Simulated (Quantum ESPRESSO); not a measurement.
# V (Im-3m) in Quantum ESPRESSO: a series of runs

The runs below take V through single point, equation of state, with LDA.

Everything below comes from runs of Quantum ESPRESSO 7.5. Logs are shortened: lines on timing, memory, paths and dates and some standing lists are left out, and cuts for length are marked.

## Step 1: The structure

The structure is cubic, space group Im-3m (No. 229). Conventional cell: a = 3.029 Å, b = 3.029 Å, c = 3.029 Å, α = 90.00°, β = 90.00°, γ = 90.00°. Around V (site symmetry m-3m) lie 8 V at 2.62 Å.

## Step 2: Single point, LDA, collinear spin, ferromagnetic start, 13.06 Å³/atom

pw.in reads:

```
&CONTROL
  calculation = 'scf'
  prefix = 'pwscf'
  outdir = './tmp'
  pseudo_dir = './pseudo'
  tstress = .true.
  disk_io = 'nowf'
/
&SYSTEM
  ibrav = 0
  nat = 1
  ntyp = 1
  ecutwfc = 45
  ecutrho = 360
  nbnd = 15
  occupations = 'smearing'
  smearing = 'fd'
  degauss = 0.00367493
  nspin = 2
  starting_magnetization(1) = 0.1538
/
&ELECTRONS
  conv_thr = 2d-10
  electron_maxstep = 120
  mixing_beta = 0.3
/
ATOMIC_SPECIES
V     50.9415 v_lda_v1.4.uspp.F.UPF
CELL_PARAMETERS angstrom
  -1.4834362237    1.4834362237    1.4834362237
   1.4834362237   -1.4834362237    1.4834362237
   1.4834362237    1.4834362237   -1.4834362237
ATOMIC_POSITIONS crystal
V      0.0000000000    0.0000000000    0.0000000000
K_POINTS automatic
12 12 12 0 0 0
```

Potentials or basis: GBRV 1.5 LDA.

Started as:

```sh
$ OMP_NUM_THREADS=1 mpirun -n 2 pw.x -nk 2 -in pw.in > pw.out
```

pw.out:

```text
This program is part of the open-source Quantum ESPRESSO suite
     for quantum simulation of materials; please cite
[... 13 lines left out ...]
     --------------------
     sticks:   dense  smooth     PW     G-vecs:    dense   smooth      PW
     Sum         631     315    129                10149     3559     959

     Using Slab Decomposition

     bravais-lattice index     =            0
     lattice parameter (alat)  =       4.8554  a.u.
     unit-cell volume          =      88.1177 (a.u.)^3
     number of atoms/cell      =            1
     number of atomic types    =            1
     number of electrons       =        13.00
     number of Kohn-Sham states=           15
     kinetic-energy cutoff     =      45.0000  Ry
     charge density cutoff     =     360.0000  Ry
     scf convergence threshold =      2.0E-10
     mixing beta               =       0.3000
     number of iterations used =            8  plain     mixing
     Exchange-correlation=  SLA  PZ   NOGX NOGC
                           (   1   1   0   0   0   0   0)

     celldm(1)=   4.855438  celldm(2)=   0.000000  celldm(3)=   0.000000
     celldm(4)=   0.000000  celldm(5)=   0.000000  celldm(6)=   0.000000

     crystal axes: (cart. coord. in units of alat)
               a(1) = (  -0.577350   0.577350   0.577350 )
               a(2) = (   0.577350  -0.577350   0.577350 )
               a(3) = (   0.577350   0.577350  -0.577350 )

     reciprocal axes: (cart. coord. in units 2 pi/alat)
               b(1) = ( -0.000000  0.866025  0.866025 )
               b(2) = (  0.866025 -0.000000  0.866025 )
               b(3) = (  0.866025  0.866025  0.000000 )

     PseudoPot. # 1 for V  read from file:
     v_lda_v1.4.uspp.F.UPF
     Pseudo is Ultrasoft + core correction, Zval = 13.0
     Generated by new atomic code, or converted to UPF format
     Using radial grid of  853 points,  6 beta functions with:
                l(1) =   0
                l(2) =   0
                l(3) =   1
                l(4) =   1
                l(5) =   2
                l(6) =   2
     Q(r) pseudized with  8 coefficients,  rinner =    1.100   1.100   1.100
                                                       1.100   1.100

     atomic species   valence    mass     pseudopotential
     V                13.00    50.94150     V ( 1.00)

     Starting magnetic structure
     atomic species   magnetization
     V               0.154

     48 Sym. Ops., with inversion, found

   Cartesian axes

     site n.     atom                  positions (alat units)
         1        V      tau(   1) = (   0.0000000   0.0000000   0.0000000  )

     number of k points=    72  Fermi-Dirac smearing, width (Ry)=  0.0037
                       cart. coord. in units 2pi/alat
        k(    1) = (   0.0000000   0.0000000   0.0000000), wk =   0.0005787
        k(    2) = (   0.0721688   0.0721688   0.0000000), wk =   0.0069444
        k(    3) = (   0.1443376   0.1443376   0.0000000), wk =   0.0069444
        k(    4) = (   0.2165064   0.2165064   0.0000000), wk =   0.0069444
        k(    5) = (   0.2886751   0.2886751   0.0000000), wk =   0.0069444
        k(    6) = (   0.3608439   0.3608439   0.0000000), wk =   0.0069444
[... 64 lines left out ...]
        k(   71) = (  -0.8660254  -0.0721688  -0.0721688), wk =   0.0069444
        k(   72) = (  -0.8660254  -0.8660254  -0.8660254), wk =   0.0005787

     Dense  grid:    10149 G-vectors     FFT dimensions: (  30,  30,  30)

     Smooth grid:     3559 G-vectors     FFT dimensions: (  24,  24,  24)

     Check: negative core charge=   -0.000004
     Generating pointlists ...
     new r_m :   0.4125 (alat units)  2.0029 (a.u.) for type    1

     Initial potential from superposition of free atoms

     starting charge      12.9990, renormalised to      13.0000

     negative rho (up, down):  2.781E-04 2.040E-04
     Starting wfcs are   10 randomized atomic wfcs +    5 random wfcs

     Self-consistent Calculation

     iteration #  1     ecut=    45.00 Ry     beta= 0.30
     Davidson diagonalization with overlap
     ethr =  1.00E-02,  avg # of iterations =  3.9

     Threshold (ethr) on eigenvalues was too large:
     Diagonalizing with lowered threshold

     Davidson diagonalization with overlap
     ethr =  7.37E-04,  avg # of iterations =  1.0

     negative rho (up, down):  2.782E-04 2.898E-04

     total energy              =    -145.05157972 Ry
     estimated scf accuracy    <       0.09613010 Ry

     total magnetization       =     0.77 Bohr mag/cell
     absolute magnetization    =     0.77 Bohr mag/cell

     iteration #  2     ecut=    45.00 Ry     beta= 0.30
     Davidson diagonalization with overlap
     ethr =  7.39E-04,  avg # of iterations =  1.0

     negative rho (up, down):  2.572E-04 3.507E-04

     total energy              =    -145.06904088 Ry
     estimated scf accuracy    <       0.02214456 Ry

     total magnetization       =     0.69 Bohr mag/cell
     absolute magnetization    =     0.69 Bohr mag/cell

     iteration #  3     ecut=    45.00 Ry     beta= 0.30
     Davidson diagonalization with overlap
     ethr =  1.70E-04,  avg # of iterations =  1.2

     negative rho (up, down):  2.206E-04 4.285E-04

     total energy              =    -145.07627640 Ry
     estimated scf accuracy    <       0.00840379 Ry

     total magnetization       =     0.63 Bohr mag/cell
     absolute magnetization    =     0.63 Bohr mag/cell

     iteration #  4     ecut=    45.00 Ry     beta= 0.30
     Davidson diagonalization with overlap
     ethr =  6.46E-05,  avg # of iterations =  1.1

     negative rho (up, down):  2.148E-04 4.329E-04

     total energy              =    -145.07841929 Ry
     estimated scf accuracy    <       0.00054928 Ry

     total magnetization       =     0.34 Bohr mag/cell
     absolute magnetization    =     0.34 Bohr mag/cell

     iteration #  5     ecut=    45.00 Ry     beta= 0.30
     Davidson diagonalization with overlap
     ethr =  4.23E-06,  avg # of iterations =  1.8

     negative rho (up, down):  2.758E-04 3.703E-04

     total energy              =    -145.07906425 Ry
     estimated scf accuracy    <       0.00080376 Ry

     total magnetization       =     0.38 Bohr mag/cell
     absolute magnetization    =     0.38 Bohr mag/cell

     iteration #  6     ecut=    45.00 Ry     beta= 0.30
     Davidson diagonalization with overlap
     ethr =  4.23E-06,  avg # of iterations =  1.0

     negative rho (up, down):  2.972E-04 3.465E-04

     total energy              =    -145.07994294 Ry
     estimated scf accuracy    <       0.00011744 Ry

     total magnetization       =     0.20 Bohr mag/cell
     absolute magnetization    =     0.20 Bohr mag/cell

     iteration #  7     ecut=    45.00 Ry     beta= 0.30
     Davidson diagonalization with overlap
     ethr =  9.03E-07,  avg # of iterations =  1.0

     negative rho (up, down):  3.076E-04 3.365E-04

     total energy              =    -145.08006150 Ry
     estimated scf accuracy    <       0.00003002 Ry

     total magnetization       =     0.14 Bohr mag/cell
     absolute magnetization    =     0.14 Bohr mag/cell

     iteration #  8     ecut=    45.00 Ry     beta= 0.30
     Davidson diagonalization with overlap
     ethr =  2.31E-07,  avg # of iterations =  1.0

     negative rho (up, down):  3.154E-04 3.287E-04

     total energy              =    -145.08011140 Ry
     estimated scf accuracy    <       0.00000930 Ry

     total magnetization       =     0.09 Bohr mag/cell
     absolute magnetization    =     0.09 Bohr mag/cell

     iteration #  9     ecut=    45.00 Ry     beta= 0.30
     Davidson diagonalization with overlap
     ethr =  7.15E-08,  avg # of iterations =  1.0

     negative rho (up, down):  3.162E-04 3.279E-04

     total energy              =    -145.08014553 Ry
     estimated scf accuracy    <       0.00000122 Ry

     total magnetization       =     0.04 Bohr mag/cell
     absolute magnetization    =     0.04 Bohr mag/cell

     iteration # 10     ecut=    45.00 Ry     beta= 0.30
     Davidson diagonalization with overlap
     ethr =  9.41E-09,  avg # of iterations =  1.0

     negative rho (up, down):  3.169E-04 3.272E-04

     total energy              =    -145.08014819 Ry
     estimated scf accuracy    <       0.00000098 Ry

     total magnetization       =     0.04 Bohr mag/cell
     absolute magnetization    =     0.04 Bohr mag/cell

     iteration # 11     ecut=    45.00 Ry     beta= 0.30
     Davidson diagonalization with overlap
     ethr =  7.55E-09,  avg # of iterations =  1.0

     negative rho (up, down):  3.188E-04 3.253E-04

     total energy              =    -145.08015079 Ry
     estimated scf accuracy    <       0.00000091 Ry

     total magnetization       =     0.03 Bohr mag/cell
     absolute magnetization    =     0.03 Bohr mag/cell

     iteration # 12     ecut=    45.00 Ry     beta= 0.30
     Davidson diagonalization with overlap
     ethr =  7.04E-09,  avg # of iterations =  1.0

     negative rho (up, down):  3.209E-04 3.232E-04

     total energy              =    -145.08015141 Ry
     estimated scf accuracy    <       0.00000036 Ry

     total magnetization       =     0.02 Bohr mag/cell
     absolute magnetization    =     0.02 Bohr mag/cell

     iteration # 13     ecut=    45.00 Ry     beta= 0.30
     Davidson diagonalization with overlap
     ethr =  2.79E-09,  avg # of iterations =  1.0

     negative rho (up, down):  3.214E-04 3.227E-04

     total energy              =    -145.08015459 Ry
     estimated scf accuracy    <       0.00000004 Ry

     total magnetization       =     0.01 Bohr mag/cell
     absolute magnetization    =     0.01 Bohr mag/cell

     iteration # 14     ecut=    45.00 Ry     beta= 0.30
     Davidson diagonalization with overlap
     ethr =  3.05E-10,  avg # of iterations =  1.0

     negative rho (up, down):  3.223E-04 3.218E-04

     total energy              =    -145.08015427 Ry
     estimated scf accuracy    <       0.00000001 Ry

     total magnetization       =     0.00 Bohr mag/cell
     absolute magnetization    =     0.00 Bohr mag/cell

     iteration # 15     ecut=    45.00 Ry     beta= 0.30
     Davidson diagonalization with overlap
     ethr =  1.03E-10,  avg # of iterations =  1.5

     negative rho (up, down):  3.220E-04 3.220E-04

     total energy              =    -145.08015478 Ry
     estimated scf accuracy    <          1.8E-09 Ry

     total magnetization       =    -0.00 Bohr mag/cell
     absolute magnetization    =     0.00 Bohr mag/cell

     iteration # 16     ecut=    45.00 Ry     beta= 0.30
     Davidson diagonalization with overlap
     ethr =  1.40E-11,  avg # of iterations =  1.0

     negative rho (up, down):  3.221E-04 3.220E-04

     Magnetic moment per site  (integrated on atomic sphere of radius R)
     atom   1 (R=0.413)  charge= 11.2932  magn= -0.0001

     End of self-consistent calculation

     Number of k-points >= 100: set verbosity='high' to print the bands.

     the Fermi energy is    16.8648 ev

!    total energy              =    -145.08015482 Ry
     estimated scf accuracy    <          1.4E-11 Ry
     smearing contrib. (-TS)   =      -0.00131158 Ry
     internal energy E=F+TS    =    -145.07884324 Ry

     The total energy is F=E-TS. E is the sum of the following terms:
     one-electron contribution =     -44.64677906 Ry
     hartree contribution      =      28.70236064 Ry
     xc contribution           =     -19.43638234 Ry
     ewald contribution        =    -109.69804246 Ry

     total magnetization       =    -0.00 Bohr mag/cell
     absolute magnetization    =     0.00 Bohr mag/cell

     convergence has been achieved in  16 iterations

     Computing stress (Cartesian axis) and pressure

     negative rho (up, down):  3.221E-04 3.220E-04
          total   stress  (Ry/bohr**3)                   (kbar)     P=      -82.99
  -0.00056415  -0.00000000  -0.00000000          -82.99       -0.00       -0.00
  -0.00000000  -0.00056415  -0.00000000           -0.00      -82.99       -0.00
  -0.00000000  -0.00000000  -0.00056415           -0.00       -0.00      -82.99

=------------------------------------------------------------------------------=
   JOB DONE.
=------------------------------------------------------------------------------=
```

Wall time 11 s (2 MPI ranks of Intel Xeon 6975P-C (Granite Rapids), shared host); peak memory 0.14 GiB.

Results:

```
Free energy                                           : -1973.9161 eV
Pressure                                              : -8.3 GPa
Band gap on the k mesh                                : none (metal or under the smearing width)
Net moment                                            : 0.00 μB per cell
Absolute moment                                       : 0.00 μB per cell
Valence electrons inside the program's atomic spheres : V 11.29
```

## Step 3: Single point, LDA, collinear spin, ferromagnetic start, 13.34 Å³/atom

pw.in: that of step 2 with these lines changed.

```diff
@@ -29,5 +29,5 @@
 CELL_PARAMETERS angstrom
-  -1.4834362237    1.4834362237    1.4834362237
-   1.4834362237   -1.4834362237    1.4834362237
-   1.4834362237    1.4834362237   -1.4834362237
+  -1.4938833019    1.4938833019    1.4938833019
+   1.4938833019   -1.4938833019    1.4938833019
+   1.4938833019    1.4938833019   -1.4938833019
 ATOMIC_POSITIONS crystal
```

Potentials or basis: GBRV 1.5 LDA.

Started as:

```sh
$ OMP_NUM_THREADS=1 mpirun -n 2 pw.x -nk 2 -in pw.in > pw.out
```

Wall time 8.9 s (2 MPI ranks of Intel Xeon 6975P-C (Granite Rapids), shared host); peak memory 0.14 GiB.

The run converged. Its results:

```
Free energy                                           : -1973.8988 eV
Pressure                                              : -11.8 GPa
Band gap on the k mesh                                : none (metal or under the smearing width)
Net moment                                            : 0.00 μB per cell
Absolute moment                                       : 0.00 μB per cell
Valence electrons inside the program's atomic spheres : V 11.31
```

## Step 4: Single point, LDA, collinear spin, ferromagnetic start, 13.61 Å³/atom

pw.in: that of step 3 with these lines changed.

```diff
@@ -29,5 +29,5 @@
 CELL_PARAMETERS angstrom
-  -1.4938833019    1.4938833019    1.4938833019
-   1.4938833019   -1.4938833019    1.4938833019
-   1.4938833019    1.4938833019   -1.4938833019
+  -1.5041862709    1.5041862709    1.5041862709
+   1.5041862709   -1.5041862709    1.5041862709
+   1.5041862709    1.5041862709   -1.5041862709
 ATOMIC_POSITIONS crystal
```

Started as:

```sh
$ OMP_NUM_THREADS=1 mpirun -n 2 pw.x -nk 2 -in pw.in > pw.out
```

Run time: 9.3 s. Hardware: 2 MPI ranks of Intel Xeon 6975P-C (Granite Rapids), shared host; peak memory 0.14 GiB.

The run converged. Its results:

| Property | Result |
| --- | --- |
| Free energy | -1973.8757 eV |
| Pressure | -14.9 GPa |
| Band gap on the k mesh | none (metal or under the smearing width) |
| Net moment | 0.00 μB per cell |
| Absolute moment | 0.00 μB per cell |
| Valence electrons inside the program's atomic spheres | V 11.32 |

## Step 5: Single point, LDA, collinear spin, ferromagnetic start, 13.89 Å³/atom

pw.in: that of step 4 with these lines changed.

```diff
@@ -29,5 +29,5 @@
 CELL_PARAMETERS angstrom
-  -1.5041862709    1.5041862709    1.5041862709
-   1.5041862709   -1.5041862709    1.5041862709
-   1.5041862709    1.5041862709   -1.5041862709
+  -1.5143500000    1.5143500000    1.5143500000
+   1.5143500000   -1.5143500000    1.5143500000
+   1.5143500000    1.5143500000   -1.5143500000
 ATOMIC_POSITIONS crystal
```

Started as:

```sh
$ OMP_NUM_THREADS=1 mpirun -n 2 pw.x -nk 2 -in pw.in > pw.out
```

Wall time 11 s (2 MPI ranks of Intel Xeon 6975P-C (Granite Rapids), shared host); peak memory 0.14 GiB.

The run converged. Its results:

```yaml
Free_energy: -1973.8474 eV
Pressure: -17.8 GPa
Band_gap_on_the_k_mesh: none (metal or under the smearing width)
Net_moment: 0.00 μB per cell
Absolute_moment: 0.00 μB per cell
Valence_electrons_inside_the_program's_atomic_spheres: V 11.33
```

## Step 6: Single point, LDA, collinear spin, ferromagnetic start, 14.17 Å³/atom

pw.in: that of step 5 with these lines changed.

```diff
@@ -29,5 +29,5 @@
 CELL_PARAMETERS angstrom
-  -1.5143500000    1.5143500000    1.5143500000
-   1.5143500000   -1.5143500000    1.5143500000
-   1.5143500000    1.5143500000   -1.5143500000
+  -1.5243791002    1.5243791002    1.5243791002
+   1.5243791002   -1.5243791002    1.5243791002
+   1.5243791002    1.5243791002   -1.5243791002
 ATOMIC_POSITIONS crystal
```

Potentials or basis: GBRV 1.5 LDA.

Started as:

```sh
$ OMP_NUM_THREADS=1 mpirun -n 2 pw.x -nk 2 -in pw.in > pw.out
```

It took 13 s on 2 MPI ranks of Intel Xeon 6975P-C (Granite Rapids), shared host; peak memory 0.14 GiB.

It converged, with:

* Free energy: -1973.8144 eV
* Pressure: -20.4 GPa
* Band gap on the k mesh: none (metal or under the smearing width)
* Net moment: 0.00 μB per cell
* Absolute moment: 0.00 μB per cell
* Valence electrons inside the program's atomic spheres: V 11.34

## Step 7: Single point, LDA, collinear spin, ferromagnetic start, 14.45 Å³/atom

pw.in: that of step 6 with these lines changed.

```diff
@@ -29,5 +29,5 @@
 CELL_PARAMETERS angstrom
-  -1.5243791002    1.5243791002    1.5243791002
-   1.5243791002   -1.5243791002    1.5243791002
-   1.5243791002    1.5243791002   -1.5243791002
+  -1.5342779432    1.5342779432    1.5342779432
+   1.5342779432   -1.5342779432    1.5342779432
+   1.5342779432    1.5342779432   -1.5342779432
 ATOMIC_POSITIONS crystal
```

Started as:

```sh
$ OMP_NUM_THREADS=1 mpirun -n 2 pw.x -nk 2 -in pw.in > pw.out
```

It took 11 s on 2 MPI ranks of Intel Xeon 6975P-C (Granite Rapids), shared host; peak memory 0.14 GiB.

Results (log left out):

```yaml
Free_energy: -1973.7772 eV
Pressure: -22.7 GPa
Band_gap_on_the_k_mesh: none (metal or under the smearing width)
Net_moment: 0.00 μB per cell
Absolute_moment: 0.00 μB per cell
Valence_electrons_inside_the_program's_atomic_spheres: V 11.35
```

## Step 8: Single point, LDA, collinear spin, ferromagnetic start, 14.72 Å³/atom

pw.in: that of step 7 with these lines changed.

```diff
@@ -29,5 +29,5 @@
 CELL_PARAMETERS angstrom
-  -1.5342779432    1.5342779432    1.5342779432
-   1.5342779432   -1.5342779432    1.5342779432
-   1.5342779432    1.5342779432   -1.5342779432
+  -1.5440506776    1.5440506776    1.5440506776
+   1.5440506776   -1.5440506776    1.5440506776
+   1.5440506776    1.5440506776   -1.5440506776
 ATOMIC_POSITIONS crystal
```

Started as:

```sh
$ OMP_NUM_THREADS=1 mpirun -n 2 pw.x -nk 2 -in pw.in > pw.out
```

Run time: 9.8 s. Hardware: 2 MPI ranks of Intel Xeon 6975P-C (Granite Rapids), shared host; peak memory 0.14 GiB.

Results (log left out):

| Property | Result |
| --- | --- |
| Free energy | -1973.7361 eV |
| Pressure | -24.8 GPa |
| Band gap on the k mesh | none (metal or under the smearing width) |
| Net moment | 0.00 μB per cell |
| Absolute moment | 0.00 μB per cell |
| Valence electrons inside the program's atomic spheres | V 11.36 |

## Step 9: Equation of state, LDA, collinear spin, ferromagnetic start

Potentials or basis: GBRV 1.5 LDA.

No new run: the results of the series are fitted here.

What came out:

```yaml
Equilibrium_volume: "12.50 Å³/atom (rough: see the caveat)"
Bulk_modulus: 204 GPa (rough)
```

Energy against volume, from the lowest point:
```tsv
volume (Å³/atom)	energy (meV/atom)
13.058	0.00
13.336	17.29
13.613	40.34
13.891	68.63
14.169	101.63
14.447	138.89
14.725	179.98
```

Caveat: the minimum lies near or beyond the end of the volumes run.
